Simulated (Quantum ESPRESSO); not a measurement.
# CeS (Fm-3m) in Quantum ESPRESSO: reference runs

Aim: a first look at CeS with PBE, on the cell as given.

All numbers are computed with Quantum ESPRESSO 7.5; they aren't measurements. Logs are shortened: lines on timing, memory, paths and dates and some standing lists are left out, and cuts for length are marked.

## 1. Starting point

It takes space group Fm-3m (No. 225, cubic). The conventional cell has a = 5.778 Å, b = 5.778 Å, c = 5.778 Å, α = 90.00°, β = 90.00°, γ = 90.00°. Around Ce (site symmetry m-3m) lie 6 S at 2.89 Å. S (site symmetry m-3m) has 6 Ce at 2.89 Å as nearest neighbours.

## 2. Single point, PBE, collinear spin, ferromagnetic start

Input file pw.in:

```
&CONTROL
  calculation = 'scf'
  prefix = 'pwscf'
  outdir = './tmp'
  pseudo_dir = './pseudo'
  tprnfor = .true.
  tstress = .true.
  disk_io = 'nowf'
/
&SYSTEM
  ibrav = 0
  nat = 2
  ntyp = 2
  ecutwfc = 55
  ecutrho = 440
  nbnd = 18
  occupations = 'smearing'
  smearing = 'fd'
  degauss = 0.00367493
  nspin = 2
  starting_magnetization(1) = 0.0833
  starting_magnetization(2) = 0
/
&ELECTRONS
  conv_thr = 4d-10
  electron_maxstep = 120
  mixing_beta = 0.3
/
ATOMIC_SPECIES
Ce   140.1160 Ce.paw.z_12.atompaw.wentzcovitch.v1.2.upf
S     32.0600 s_pbe_v1.4.uspp.F.UPF
CELL_PARAMETERS angstrom
   0.0000000000    2.8890000000    2.8890000000
   2.8890000000    0.0000000000    2.8890000000
   2.8890000000    2.8890000000    0.0000000000
ATOMIC_POSITIONS crystal
Ce     0.0000000000    0.0000000000    0.0000000000
S      0.5000000000    0.5000000000    0.5000000000
K_POINTS automatic
8 8 8 0 0 0
```

Potentials or basis: SSSP 1.3 efficiency PBE.

The run is started by

```console
OMP_NUM_THREADS=1 pw.x -in pw.in > pw.out
```

pw.out:

```text
This program is part of the open-source Quantum ESPRESSO suite
     for quantum simulation of materials; please cite
         "P. Giannozzi et al., J. Phys.:Condens. Matter 21 395502 (2009);
         "P. Giannozzi et al., J. Phys.:Condens. Matter 29 465901 (2017);
         "P. Giannozzi et al., J. Chem. Phys. 152 154105 (2020);
     in publications or presentations arising from this work. More details at

     file Ce.paw.z_12.atompaw.wentzcovitch.v1.2.upf: wavefunction(s)  6S 0P 5D 0D 4F 0F renormalized
     Message from routine setup:
     using ibrav=0 with symmetry is DISCOURAGED, use correct ibrav instead

     G-vector sticks info
     --------------------
     sticks:   dense  smooth     PW     G-vecs:    dense   smooth      PW
     Sum        1801     913    271                50701    18053    2975

     Using Slab Decomposition

     bravais-lattice index     =            0
     lattice parameter (alat)  =       7.7208  a.u.
     unit-cell volume          =     325.4387 (a.u.)^3
     number of atoms/cell      =            2
     number of atomic types    =            2
     number of electrons       =        18.00
     number of Kohn-Sham states=           18
     kinetic-energy cutoff     =      55.0000  Ry
     charge density cutoff     =     440.0000  Ry
     scf convergence threshold =      4.0E-10
     mixing beta               =       0.3000
     number of iterations used =            8  plain     mixing
     Exchange-correlation=  SLA  PW   PBX  PBC
                           (   1   4   3   4   0   0   0)

     celldm(1)=   7.720784  celldm(2)=   0.000000  celldm(3)=   0.000000
     celldm(4)=   0.000000  celldm(5)=   0.000000  celldm(6)=   0.000000

     crystal axes: (cart. coord. in units of alat)
               a(1) = (   0.000000   0.707107   0.707107 )
               a(2) = (   0.707107   0.000000   0.707107 )
               a(3) = (   0.707107   0.707107   0.000000 )

     reciprocal axes: (cart. coord. in units 2 pi/alat)
               b(1) = ( -0.707107  0.707107  0.707107 )
               b(2) = (  0.707107 -0.707107  0.707107 )
               b(3) = (  0.707107  0.707107 -0.707107 )

     PseudoPot. # 1 for Ce read from file:
     Ce.paw.z_12.atompaw.wentzcovitch.v1.2.upf
     Pseudo is Projector augmented-wave + core cor, Zval = 12.0
     Generated using ATOMPAW code
     Shape of augmentation charge: BESSEL
     Using radial grid of 1102 points,  8 beta functions with:
                l(1) =   0
                l(2) =   0
                l(3) =   1
                l(4) =   1
                l(5) =   2
                l(6) =   2
                l(7) =   3
                l(8) =   3
     Q(r) pseudized with 0 coefficients

     PseudoPot. # 2 for S  read from file:
     s_pbe_v1.4.uspp.F.UPF
     Pseudo is Ultrasoft + core correction, Zval =  6.0
     Generated by new atomic code, or converted to UPF format
     Using radial grid of  907 points,  6 beta functions with:
                l(1) =   0
                l(2) =   0
                l(3) =   1
                l(4) =   1
                l(5) =   2
                l(6) =   2
     Q(r) pseudized with  8 coefficients,  rinner =    1.300   1.300   1.300
                                                       1.300   1.300

     atomic species   valence    mass     pseudopotential
     Ce               12.00   140.11600     Ce( 1.00)
     S                 6.00    32.06000     S ( 1.00)

     Starting magnetic structure
     atomic species   magnetization
     Ce              0.083
     S               0.000

     48 Sym. Ops., with inversion, found

   Cartesian axes

     site n.     atom                  positions (alat units)
         1        Ce     tau(   1) = (   0.0000000   0.0000000   0.0000000  )
         2        S      tau(   2) = (   0.7071068   0.7071068   0.7071068  )

     number of k points=    29  Fermi-Dirac smearing, width (Ry)=  0.0037
                       cart. coord. in units 2pi/alat
        k(    1) = (   0.0000000   0.0000000   0.0000000), wk =   0.0019531
        k(    2) = (   0.0883883   0.0883883  -0.0883883), wk =   0.0156250
        k(    3) = (   0.1767767   0.1767767  -0.1767767), wk =   0.0156250
        k(    4) = (   0.2651650   0.2651650  -0.2651650), wk =   0.0156250
        k(    5) = (  -0.3535534  -0.3535534   0.3535534), wk =   0.0078125
        k(    6) = (   0.1767767   0.0000000   0.0000000), wk =   0.0117188
[... 21 lines left out ...]
        k(   28) = (  -0.7071068   0.1767767  -0.0000000), wk =   0.0234375
        k(   29) = (  -0.7071068   0.3535534   0.0000000), wk =   0.0117188

     Dense  grid:    50701 G-vectors     FFT dimensions: (  54,  54,  54)

     Smooth grid:    18053 G-vectors     FFT dimensions: (  40,  40,  40)

     Generating pointlists ...
     new r_m :   0.2917 (alat units)  2.2520 (a.u.) for type    1
     new r_m :   0.2917 (alat units)  2.2520 (a.u.) for type    2

     Initial potential from superposition of free atoms

     starting charge      17.9930, renormalised to      18.0000
     Starting wfcs are   36 randomized atomic wfcs

     Self-consistent Calculation

     iteration #  1     ecut=    55.00 Ry     beta= 0.30
     Davidson diagonalization with overlap
     ethr =  1.00E-02,  avg # of iterations =  2.0

     Threshold (ethr) on eigenvalues was too large:
     Diagonalizing with lowered threshold

     Davidson diagonalization with overlap
     ethr =  4.63E-04,  avg # of iterations =  1.8

     total energy              =    -506.42190831 Ry
     estimated scf accuracy    <       0.07605685 Ry

     total magnetization       =     1.29 Bohr mag/cell
     absolute magnetization    =     1.34 Bohr mag/cell

     iteration #  2     ecut=    55.00 Ry     beta= 0.30
     Davidson diagonalization with overlap
     ethr =  4.23E-04,  avg # of iterations =  2.7

     total energy              =    -506.43163570 Ry
     estimated scf accuracy    <       0.12569284 Ry

     total magnetization       =     0.58 Bohr mag/cell
     absolute magnetization    =     0.62 Bohr mag/cell
[... 71 lines left out ...]
     iteration #  9     ecut=    55.00 Ry     beta= 0.30
     Davidson diagonalization with overlap
     ethr =  2.91E-07,  avg # of iterations =  2.6

     negative rho (up, down):  0.000E+00 5.787E-06

     total energy              =    -506.43946559 Ry
     estimated scf accuracy    <       0.00000700 Ry

     total magnetization       =     0.68 Bohr mag/cell
     absolute magnetization    =     0.71 Bohr mag/cell

     iteration # 10     ecut=    55.00 Ry     beta= 0.30
     Davidson diagonalization with overlap
     c_bands:  1 eigenvalues not converged
     ethr =  3.89E-08,  avg # of iterations =  4.3

     negative rho (up, down):  0.000E+00 4.256E-06

     total energy              =    -506.43946850 Ry
     estimated scf accuracy    <       0.00000031 Ry

     total magnetization       =     0.69 Bohr mag/cell
     absolute magnetization    =     0.72 Bohr mag/cell

     iteration # 11     ecut=    55.00 Ry     beta= 0.30
     Davidson diagonalization with overlap
     ethr =  1.73E-09,  avg # of iterations =  5.8

     negative rho (up, down):  0.000E+00 3.588E-06

     total energy              =    -506.43947086 Ry
     estimated scf accuracy    <       0.00000023 Ry
[... 58 lines left out ...]
     total energy              =    -506.43947269 Ry
     estimated scf accuracy    <          2.9E-09 Ry

     total magnetization       =     0.68 Bohr mag/cell
     absolute magnetization    =     0.71 Bohr mag/cell

     iteration # 17     ecut=    55.00 Ry     beta= 0.30
     Davidson diagonalization with overlap
     ethr =  1.60E-11,  avg # of iterations =  1.7

     negative rho (up, down):  0.000E+00 4.063E-06

     Magnetic moment per site  (integrated on atomic sphere of radius R)
     atom   1 (R=0.292)  charge=  8.9034  magn=  0.6073
     atom   2 (R=0.292)  charge=  5.3999  magn= -0.0132

     End of self-consistent calculation

 ------ SPIN UP ------------

          k = 0.0000 0.0000 0.0000 (  2229 PWs)   bands (ev):

   -22.8740  -5.4519  -5.4519  -5.4519  -1.7948   8.8975   8.8975   8.8975
    12.0993  12.3907  12.3907  12.3907  12.5625  12.5625  12.5625  13.0330
    13.0330  13.0330

          k = 0.0884 0.0884-0.0884 (  2211 PWs)   bands (ev):

   -22.8646  -5.6427  -5.4600  -5.4600  -1.5528   8.3936   8.6088   8.6088
    11.9007  12.3001  12.3001  12.4545  12.5641  12.5977  12.5977  12.9968
    12.9968  13.2270

          k = 0.1768 0.1768-0.1768 (  2229 PWs)   bands (ev):

   -22.8417  -6.0343  -5.4792  -5.4792  -1.0284   7.4267   8.0521   8.0521
    11.8425  12.2485  12.2485  12.4638  12.4638  12.4715  12.5679  13.6683
    13.7569  13.7569
[... 91 lines left out ...]
          k =-0.0884-0.6187 0.6187 (  2248 PWs)   bands (ev):

   -22.7924  -6.0682  -5.7637  -5.6721  -1.4241   8.1383   8.4466   8.5920
    10.7375  12.2913  12.3230  12.3799  12.3879  12.4684  12.7122  12.8739
    15.2098  16.2147

          k = 0.0000-0.5303 0.5303 (  2245 PWs)   bands (ev):

   -22.7907  -5.9945  -5.9738  -5.6306  -1.1681   7.6864   8.1453   8.3156
    11.4646  12.2380  12.2981  12.3751  12.3850  12.4695  12.5904  13.1002
    15.5960  15.9357

          k =-0.7071 0.0000 0.0000 (  2272 PWs)   bands (ev):

   -22.7895  -6.0781  -5.6996  -5.6996  -1.6153   8.3879   8.8261   8.8261
    10.3057  12.3061  12.3302  12.3939  12.3939  12.4670  12.8415  12.8415
    14.6375  16.1940

          k = 0.3536 0.1768 0.0000 (  2233 PWs)   bands (ev):

   -22.8250  -6.0744  -5.6246  -5.5176  -0.9874   7.0861   7.9970   8.5306
    11.5032  12.2826  12.2847  12.3798  12.4255  12.4795  12.6029  13.1015
    14.5093  14.8091

          k =-0.2652-0.4419 0.6187 (  2244 PWs)   bands (ev):

   -22.8066  -6.2274  -5.6914  -5.5562  -0.8221   6.9918   7.7091   8.2241
    11.7810  12.2247  12.2828  12.3632  12.4070  12.4784  12.5607  13.4718
    15.1744  15.4420

          k =-0.1768-0.3536 0.5303 (  2250 PWs)   bands (ev):
[... 11 lines left out ...]
          k =-0.0884-0.4419 0.6187 (  2241 PWs)   bands (ev):

   -22.7920  -6.0788  -5.8390  -5.6860  -1.0985   7.4827   8.1649   8.2685
    11.6599  12.1713  12.3275  12.3622  12.3944  12.4698  12.5671  13.3164
    14.8019  16.0923

          k = 0.0000-0.3536 0.5303 (  2246 PWs)   bands (ev):

   -22.7949  -6.1275  -5.8482  -5.6267  -0.9466   7.1894   7.8887   8.3174
    11.9869  12.0707  12.3134  12.3557  12.3980  12.4733  12.5450  13.9935
    14.1349  15.7891

          k =-0.7071 0.1768-0.0000 (  2240 PWs)   bands (ev):

   -22.7892  -6.0248  -5.7790  -5.7573  -1.3801   8.0830   8.3494   8.5495
    11.0226  12.2531  12.3328  12.3835  12.3900  12.4661  12.6419  12.9913
    15.3799  15.6511

          k =-0.7071 0.3536 0.0000 (  2244 PWs)   bands (ev):

   -22.7889  -5.8932  -5.8932  -5.8530  -1.1373   7.4444   8.3414   8.3414
    11.9577  11.9577  12.3579  12.3579  12.3983  12.4652  12.5489  13.8816
    13.8816  15.9598

 ------ SPIN DOWN ----------

          k = 0.0000 0.0000 0.0000 (  2229 PWs)   bands (ev):

   -22.5726  -5.2146  -5.2146  -5.2146  -1.7943   8.9324   8.9324   8.9324
    12.4928  12.5115  12.5115  12.5115  12.9554  12.9554  12.9554  13.4459
    13.4459  13.4459

          k = 0.0884 0.0884-0.0884 (  2211 PWs)   bands (ev):

   -22.5629  -5.4172  -5.2226  -5.2226  -1.5426   8.4312   8.6393   8.6393
    12.1803  12.5505  12.5505  12.7949  12.9571  12.9636  12.9636  13.2666
    13.2666  13.5505

          k = 0.1768 0.1768-0.1768 (  2229 PWs)   bands (ev):

   -22.5393  -5.8267  -5.2419  -5.2419  -1.0057   7.4713   8.0781   8.0781
    12.1480  12.5856  12.5856  12.8733  12.8733  12.8820  12.9611  13.9275
    13.9389  13.9389
[... 91 lines left out ...]
          k =-0.0884-0.6187 0.6187 (  2248 PWs)   bands (ev):

   -22.4886  -5.8475  -5.5362  -5.4399  -1.4265   8.1867   8.4842   8.6213
    10.8808  12.7015  12.7213  12.7886  12.8002  12.8861  13.1109  13.2681
    15.3414  16.3652

          k = 0.0000-0.5303 0.5303 (  2245 PWs)   bands (ev):

   -22.4869  -5.7809  -5.7483  -5.3971  -1.1614   7.7292   8.1712   8.3637
    11.6645  12.6555  12.6711  12.7841  12.8101  12.8893  12.9842  13.4351
    15.7509  16.0967

          k =-0.7071 0.0000 0.0000 (  2272 PWs)   bands (ev):

   -22.4857  -5.8547  -5.4682  -5.4682  -1.6262   8.4365   8.8576   8.8576
    10.4407  12.7103  12.7408  12.8042  12.8042  12.8851  13.2473  13.2473
    14.7614  16.3233

          k = 0.3536 0.1768 0.0000 (  2233 PWs)   bands (ev):

   -22.5221  -5.8669  -5.3914  -5.2811  -0.9679   7.1268   8.0233   8.5684
    11.7117  12.6504  12.6660  12.7920  12.8280  12.8891  13.0028  13.4385
    14.6589  14.9728

          k =-0.2652-0.4419 0.6187 (  2244 PWs)   bands (ev):

   -22.5032  -6.0241  -5.4595  -5.3207  -0.8030   7.0382   7.7341   8.2626
    12.0522  12.6100  12.6636  12.7768  12.8302  12.8994  12.9530  13.7457
    15.3261  15.5920

          k =-0.1768-0.3536 0.5303 (  2250 PWs)   bands (ev):
[... 11 lines left out ...]
          k =-0.0884-0.4419 0.6187 (  2241 PWs)   bands (ev):

   -22.4882  -5.8653  -5.6117  -5.4556  -1.0890   7.5174   8.2070   8.3096
    11.8949  12.5487  12.7283  12.7693  12.8224  12.8894  12.9561  13.6175
    14.9704  16.2266

          k = 0.0000-0.3536 0.5303 (  2246 PWs)   bands (ev):

   -22.4912  -5.9196  -5.6200  -5.3939  -0.9323   7.2279   7.9204   8.3637
    12.3127  12.4153  12.7042  12.7649  12.8314  12.8939  12.9302  14.2103
    14.3273  15.9268

          k =-0.7071 0.1768-0.0000 (  2240 PWs)   bands (ev):

   -22.4853  -5.8003  -5.5561  -5.5271  -1.3805   8.1112   8.3980   8.5923
    11.1795  12.6506  12.7379  12.7925  12.8091  12.8841  13.0371  13.3671
    15.5115  15.8084

          k =-0.7071 0.3536 0.0000 (  2244 PWs)   bands (ev):

   -22.4850  -5.6660  -5.6660  -5.6373  -1.1283   7.4707   8.3889   8.3889
    12.2685  12.2685  12.7644  12.7644  12.8342  12.8830  12.9297  14.1082
    14.1082  16.0992

     the Fermi energy is    12.1579 ev

!    total energy              =    -506.43947269 Ry
     estimated scf accuracy    <          1.3E-10 Ry
     smearing contrib. (-TS)   =      -0.00379589 Ry
     internal energy E=F+TS    =    -506.43567680 Ry

     The total energy is F=E-TS. E is the sum of the following terms:
     one-electron contribution =      -1.34153101 Ry
     hartree contribution      =      12.07997782 Ry
     xc contribution           =     -22.33203514 Ry
     ewald contribution        =     -89.95432934 Ry
     one-center paw contrib.   =    -404.88775913 Ry

     total magnetization       =     0.68 Bohr mag/cell
     absolute magnetization    =     0.71 Bohr mag/cell

     convergence has been achieved in  17 iterations

     negative rho (up, down):  0.000E+00 4.063E-06

     Forces acting on atoms (cartesian axes, Ry/au):

     atom    1 type  1   force =     0.00000000    0.00000000    0.00000000
     atom    2 type  2   force =     0.00000000    0.00000000   -0.00000000

     Total force =     0.000000     Total SCF correction =     0.000000

     Computing stress (Cartesian axis) and pressure

     negative rho (up, down):  0.000E+00 4.063E-06
          total   stress  (Ry/bohr**3)                   (kbar)     P=      -29.30
  -0.00019917   0.00000000   0.00000000          -29.30        0.00        0.00
   0.00000000  -0.00019917   0.00000000            0.00      -29.30        0.00
   0.00000000   0.00000000  -0.00019917            0.00        0.00      -29.30

=------------------------------------------------------------------------------=
   JOB DONE.
=------------------------------------------------------------------------------=
```

Wall time 2.6 min (1 thread of Arm Neoverse V1, shared host); peak memory 0.56 GiB.

What came out:

```
Free energy                                           : -6890.4601 eV
Pressure                                              : -2.9 GPa
Band gap on the k mesh                                : none (metal or under the smearing width)
Net moment                                            : 0.68 μB per cell
Absolute moment                                       : 0.71 μB per cell
Site moments                                          : Ce +0.61; S -0.01 μB
Valence electrons inside the program's atomic spheres : Ce 8.90; S 5.40
```

Caveat: the magnetic or orbital state may not be the lowest; spin-orbit coupling is left out, which moves the levels of the heavy elements; without U or exact exchange the f levels are misplaced, which can close gaps and shift moments and volumes.
